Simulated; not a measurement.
## Two states of VPbO$_{3}$

```
V Pb O
1.0
     3.77367    0.00000    4.63788
     0.00000    3.77367    0.00000
     3.77367    0.00000   -4.63788
V Pb O
2 2 6
Cartesian
  0.0000 0.0000 0.0000
  3.7737 0.0000 0.0000
  1.8868 1.8868 -1.9906
  5.6605 1.8868 -1.9906
  1.8868 0.0000 -0.5538
  5.6605 0.0000 -0.5538
  3.7737 1.8868 -0.5538
  3.7737 1.8868 4.0841
  3.7737 0.0000 -2.9775
  3.7737 0.0000 1.6604
```

The numbers come from plane-wave PAW DFT: r2SCAN, with U_eff = 6.53 eV on V d, U_eff = 2.48 eV on O p (all-electron-ortho-atomic projectors), 500 eV, 3×5×3 Γ-centred k points, fermi-dirac occupations (width 0.1 eV). Nothing was relaxed.

State A: V1 down, V2 up (collinear spin). State B: V1 up, V2 up (collinear spin).

**Question.** Which state is lower, and how do they differ?

**Answer.** They are level within 1 meV an atom.

| state | free energy (meV/atom) | largest moment in a small sphere (μB) | net moment (μB/cell) | gap on mesh (eV) | pressure (GPa) | largest force (eV/Å) |
| --- | --- | --- | --- | --- | --- | --- |
| A | 0.0 | 0.82 | 0.00 | 2.53 | 5.9 | 0.63 |
| B | 0.7 | 0.82 | 2.00 | 2.10 | 6.0 | 0.63 |

Origin: a database entry at a rescaled volume. Caveats: no spin-orbit coupling, which can shift this gap by tenths of an eV; the mesh misses a band edge that the path finds; an odd or shifted mesh can miss the band edges, so this level's true gap may be smaller.

Of two timed runs behind this (inputs of 10 atoms), the shorter took 56 s of wall time and the longer 2.6 min, on 2 threads (processor not recorded). The program was a development build.
